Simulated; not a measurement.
Calculated gradients around a point defect for ZrO2 with La replacing Zr

Defect: La replacing Zr, cell charge -1, 48 atoms; a supercell of ZrO2 (baddeleyite type, P2_1/c) built from an entry of the Crystallography Open Database (COD; perhaps a calculated or model structure), with the ions relaxed around the defect (PBE).

```xyz
48
Lattice="-5.9965 5.2023 5.2552 4.3009 -5.2023 5.2552 5.9965 5.2023 -5.2552" Properties=species:S:1:pos:R:3 pbc="T T T"
La    1.1946    0.1214    1.1501
Zr    0.4015    0.1920    6.3477
Zr    1.2552    5.4279    1.1047
Zr    6.4082    0.2006    1.0906
Zr    3.4798    2.7999    1.5385
Zr   -1.7210    7.9807    1.5218
Zr   -2.4586    2.7893    6.7946
Zr   -1.6935    2.8383    1.5427
Zr    3.0117    4.9743    4.1141
Zr    3.8911    4.9655   -1.0967
Zr    3.0832   -0.2180    4.1815
Zr   -2.0902    4.9922    4.1628
Zr    0.7900    2.3939    3.7329
Zr    5.9959   -2.8332    3.7351
Zr    6.8259    2.3873   -1.5174
Zr    5.9926    2.3630    3.7168
O     1.9036    3.9487    2.5277
O     7.0423   -1.2666    2.5392
O     2.0322   -1.3881    2.6770
O     1.0243   -1.2506    7.7798
O     2.9240    1.4107    0.0356
O     1.9582    1.3351    5.3694
O     2.8637    6.4952    0.1157
O     7.9600    1.3698    0.0859
O     2.4846    1.3199    2.8392
O    -2.7426    6.4304    2.7133
O     2.3864    6.4401    2.7052
O     3.2607    6.4442   -2.5321
O     1.3271    3.8400    5.1196
O     2.3073    3.8649   -0.0792
O     1.4595   -1.3328    5.1752
O    -3.5535    3.7372    5.1148
O     0.0817    1.9923    1.7812
O    -0.6935    1.8171    6.9586
O     0.1210    7.0575    1.7296
O     5.2653    1.7897    1.7530
O     4.6306    4.3737    0.8589
O    -0.8233    9.6169    0.8220
O    -1.3896    4.4369    6.1604
O    -0.5560    4.4586    0.8966
O     4.2410    3.4323    3.5060
O     5.0618    3.4135   -1.7741
O     4.3085   -1.7357    3.4938
O    -1.0001    3.4044    3.5358
O    -0.3180    0.7729    4.3466
O     4.7546   -4.3614    4.2263
O     5.6851    0.7913   -0.8866
O     4.8493    0.8221    4.4092
```

Atoms are numbered from 1 in the order listed; like atoms form one site, named after its first atom.

The defect sits at fractional position (0.1211, 0.2435, 0.1457).

Method: Kohn–Sham DFT, PBE, plane waves and PAW, scalar-relativistic, 420 eV cutoff, Γ-centred 3×3×3 k-points, Fermi–Dirac smearing 0.01 eV, cell charge -1.

Conventions: |V_zz| ≥ |V_yy| ≥ |V_xx|, η = (V_xx − V_yy)/V_zz, C_Q = eQV_zz/h.

Moments used: Q(139La) = 206.0 mb; Q(17O) = -25.58 mb; Q(91Zr) = -176.0 mb.

The last gradient column comes from a run on the pure host: its own cell of 12 atoms at the same lattice, PBE, 5×5×5 k-points, ions relaxed with PBE. Small differences can come from the two k-meshes. Its pressure is 5 GPa.

(1) What gradients do the nuclei at and around the defect feel?

## Answers

(1) The run is not spin-polarised.

| site | atoms alike | distance (Å) | V_zz (10²¹ V/m²) | η | C_Q (MHz) | V_zz (η) in the pure host |
| --- | --- | --- | --- | --- | --- | --- |
| La | 1 | 0.00 | 13.96 | 0.65 | 69.5 | Zr 5.39 (0.13) |
| O38 | 1 | 2.24 | -2.74 | 0.74 | 1.69 | 1.02 (0.80) |
| O33 | 1 | 2.27 | -1.08 | 0.95 | 0.670 | 1.02 (0.80) |
| O19 | 1 | 2.30 | -2.58 | 0.28 | 1.59 | 1.09 (0.74) |
| O32 | 1 | 2.40 | -1.25 | 0.47 | 0.772 | 1.09 (0.74) |
| O46 | 1 | 2.41 | 1.77 | 0.83 | -1.09 | 1.02 (0.80) |
| O21 | 1 | 2.43 | -1.74 | 0.21 | 1.08 | 1.09 (0.74) |
| O25 | 1 | 2.44 | -3.05 | 0.29 | 1.89 | 1.09 (0.74) |
| Zr9 | 1 | 3.40 | 6.38 | 0.65 | -27.1 | 5.39 (0.13) |
| Zr13 | 1 | 3.46 | 6.66 | 0.72 | -28.4 | 5.39 (0.13) |
| Zr7 | 1 | 3.47 | 5.66 | 0.51 | -24.1 | 5.39 (0.13) |
| Zr14 | 1 | 3.53 | 8.24 | 0.54 | -35.1 | 5.39 (0.13) |
| Zr6 | 1 | 3.89 | -8.20 | 0.41 | 34.9 | 5.39 (0.13) |
| Zr8 | 1 | 3.98 | -7.50 | 0.81 | 31.9 | 5.39 (0.13) |
| Zr2 | 1 | 5.26 | 6.04 | 0.65 | -25.7 | 5.39 (0.13) |
| O37 | 1 | 5.47 | 1.28 | 0.99 | -0.794 | 1.02 (0.80) |

The nearest sites are listed, then the nearest (where missing) and the farthest of each element, and those where the tensor moves most: 16 of 48 sites, with |V_zz| up to 6.74 on the others.

Against the pure host, among the host's own atoms, the gradient tensor moves most on Zr6 at 3.89 Å, by 5.53 along its most changed direction (V_zz from 5.39 to -8.20, now along another axis); on O37, the farthest listed (5.47 Å), it moves by 0.42. On O38, O19, O21, O25, Zr6 and Zr8 the largest value lies along another axis than in the host, so the two V_zz can't be compared directly.

The impurity has 7 O at 2.24–2.44 Å.

The defect repeats with the cell of 48 atoms, so it feels its images. Zr2 and O37 lie about as near to a second image as to the first, so V_zz and η there (zeros too) aren't those beside a lone defect. A uniform background compensates the cell's charge. Without spin–orbit coupling (the program notes it for La and Zr) the gradients can shift by some per cent, and by up to a factor of two, as the program warns. The cell keeps the host's lattice, and with the defect in it the PBE pressure is 7 GPa (in a charged cell this depends on the convention for the mean potential). Where η is near 1 the sign of V_zz means little.

Time and hardware: of two timed runs behind this (inputs of 12 to 48 atoms), the shorter took 2.2 min of wall time and the longer 3.6 min, on 1 to 4 threads of AMD EPYC 9R45 (Zen 5) or Arm Neoverse N1. Launch command of the longer: `dft run input.yaml --threads 1 --pin off --max-ram 3072MiB --backend cpu --events-out ev --progress --plain --runs-dir out`. The machines were shared, and the program was a development build.
